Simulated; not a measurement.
The following input was run with an electronic-structure code.

```yaml
crystal:
  lattice:
    - [1.7719991273, 1.0230641731, 5.81]
    - [-1.7719991273, 1.0230641731, 5.81]
    - [0.0, -2.0461283463, 5.81]
  atoms:
    - { symbol: Co, position: [0.0, 0.0, 0.0], spin: 2.75 }
    - { symbol: Cl, position: [0.25, 0.25, 0.25], spin: 0.2 }
    - { symbol: Cl, position: [0.75, 0.75, 0.75], spin: 0.2 }
basis:
  ecutwfc: 420
kpoints:
  mp_grid: { grid: [12, 12, 12] }
hamiltonian:
  xc: pbe
  dispersion: d3bj
scf:
  occupations: { method: gaussian, width: 0.02 }
output:
  forces: true
  stress: true
  eigenvalues: true
  populations: true
magnetization:
  spin_polarized: true
```

Run as
```bash
dft run input.yaml --threads 1 --pin off --max-ram 2560MiB --backend cpu --events-out ev --progress --plain --runs-dir out
```

All numbers below come from an electronic-structure code, DFT PBE+D3(BJ), scalar-relativistic, plane waves, PAW.

Part of what the program printed, abridged (final results; tables in files aren't shown):

```
SCF 1 converged in 18 iterations: F = -7287.406394 eV  dr2 = 2.41e-12
SCF converged after 18 iterations
an eigenvalue changed by more than its tolerance at an iteration that met the thresholds in force, so the SCF went on 3 times, its first undamped step at iteration 16: the last check found none over its tolerance
Magnetization: 3.0000 μB (17.0000 up, 14.0000 down)
Absolute magnetization: 3.0315 μB (∫|ρ↑−ρ↓|, with the PAW one-centre terms)
Spin contamination: 0.0055 ħ² per cell (⟨S²⟩ above its minimum at these occupations)
Per-site moments (μB) at R_I (Å): [(2.54167758, 1.03507071), (0.17255012, 1.03507071), (0.17255012, 1.03507071)]
Free energy (F): -7287.406394 eV
Harris-Foulkes:  -7287.406394 eV  (|F-HF|=0.00e0)
Internal energy: -7287.406394 eV  (E = F + TS)
E sigma→0 (E₀):  -7287.406394 eV
Fermi energy:    5.402463 eV
--- Per-component energies (eV) ---
  E_band       = -487.314883
  E_kinetic    = 761.757835
  E_local      = -5235.537660  (includes V_loc(G=0)·N_el)
  E_nonlocal   = 522.616995
  E_hartree    = 2196.331740
  E_xc         = -367.620071
  E_vxc        = -441.635645  (∫ρ·V_xc dr)
  E_paw        = -2837.629098  (= ΣΔE_a)
  E_vpaw       = -487.180072  (= ΣTr[D̂ρ^β])
  E_aug_tail   = 0.000256  (compensation charges beyond the density's cutoff)
  E_ewald      = -2326.633244
  E_disp       = -0.693146  (pairwise vdW)
  E_smearing   =  0.000000  (= −TS)
--- Forces (eV/Å), atoms counted from 1 ---
  atom   1  Co     0.00000000     0.00000000     0.00000000
  atom   2  Cl     0.00000000     0.00000000     0.98261086
  atom   3  Cl     0.00000000     0.00000000    -0.98261086
--- Stress (GPa, compression-positive) ---
       -4.275555       0.000000       0.000000
        0.000000      -4.275555       0.000000
        0.000000       0.000000      -6.088535
  P = ⅓ Tr σ = -4.8799 GPa (-48.799 kbar)
--- Band table (eV; the first three rows and the last of 378) ---
  k-point 0 ↑: bands = ["-91.3069", "-55.0724", "-54.3287", "-54.3287", "-10.3504", "-9.5210", "-0.2550", "1.1876", "1.1876", "2.4073", "3.1823", "3.1823", "3.5288", "3.5288", "3.5539", "4.6601", "4.6601", "8.8693", "10.9636", "14.1062", "14.1062", "16.1707"]
  k-point 1 ↑: bands = ["-91.3069", "-55.0724", "-54.3289", "-54.3287", "-10.3061", "-9.5064", "-0.1816", "1.1476", "1.1954", "2.3608", "2.9722", "3.0499", "3.4659", "3.5301", "3.6333", "4.5430", "4.6151", "9.1588", "11.2618", "13.6910", "14.2453", "16.0187"]
  k-point 2 ↑: bands = ["-91.3068", "-55.0723", "-54.3294", "-54.3289", "-10.1804", "-9.4671", "0.0267", "1.0489", "1.2135", "2.0438", "2.6263", "2.8442", "3.2357", "3.4907", "3.7464", "4.3619", "4.5185", "9.8140", "11.9150", "13.0897", "14.5821", "15.3172"]
  k-point 188 ↓: bands = ["-88.2492", "-51.7532", "-51.5025", "-51.5025", "-9.9153", "-9.5859", "1.0881", "2.3212", "2.6202", "2.6202", "3.5924", "3.5924", "4.6368", "4.6368", "5.5978", "6.8604", "6.8604", "10.6044", "11.3110", "14.7426", "14.7426", "15.3939"]
--- Löwdin populations: 3 sites ---
  site symbol q [e]    m [muB]
     0     Co     15.9855     2.5429
     1     Cl      7.4247     0.2312
     2     Cl      7.4247     0.2312
  spilling = 0.005329 (of n_electrons = 31.000000)
```

Self-consistency was reached.

Time: 66 s on 1 thread of Arm Neoverse V2, with other jobs on the host, peak memory 0.61 GiB.

The cell holds one magnetic atom, so it can only be ferromagnetic; an antiferromagnetic order may lie lower.